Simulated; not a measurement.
GaSe:

```
Se Ga
1.0
     3.74200    0.00000    0.00000
    -1.87100    3.24067    0.00000
     0.00000    0.00000   15.91900
Se Ga
4 4
Cartesian
  1.8710 1.0802 6.3676
  0.0000 2.1604 14.3271
  1.8710 1.0802 1.5919
  0.0000 2.1604 9.5514
  1.8710 1.0802 13.1013
  0.0000 2.1604 5.1418
  1.8710 1.0802 10.7772
  0.0000 2.1604 2.8177
```

Base run:

```yaml
Program: an electronic-structure code
Functional: LDA
Potentials_or_basis: built-in PAW
Cutoff: "420 eV (not typed: the program's choice for these potentials)"
k_mesh: 6 × 6 × 2
Occupations: fermi-dirac, width 0.05 eV
Spin: no spin polarisation
```

Its results: band gap on the k mesh 0.98 eV, direct; pressure -1.8 GPa; largest force 1.231 eV/Å.

Question: After a change of settings the same cell gave: band gap on the k mesh 1.11 eV, direct; pressure 0.1 GPa; largest force 1.239 eV/Å. Which change was it?
A. functional from LDA to PBEsol
B. functional from LDA to revPBE
C. functional from LDA to RPBE
D. functional from LDA to BLYP

Answer: A.

PBEsol binds less tightly than LDA, so the same cell stands under more pressure.

Caveats: the PAW data sets come from PBE, with cores solved anew for the run's functional, which leaves a small shift of forces and pressure; forces of over 1 eV/Å show positions far from the minimum, so gaps and moduli don't describe the material at rest; this functional lacks dispersion, which binds the layers, so the pressure and a relaxed spacing across them are unreliable (some runs).

Runs at the PBE level aren't shown here.

Wall-clock times with 8 atoms in the input: PBEsol band structure, 11 s; BLYP band structure, 11 s; RPBE band structure, 11 s; LDA band structure, 19 s; revPBE band structure, 20 s. They ran on 4 threads of Arm Neoverse V2. The times give a sense of scale, and aren't a controlled comparison. The hosts were shared, so the times are rough. The program was a development build.
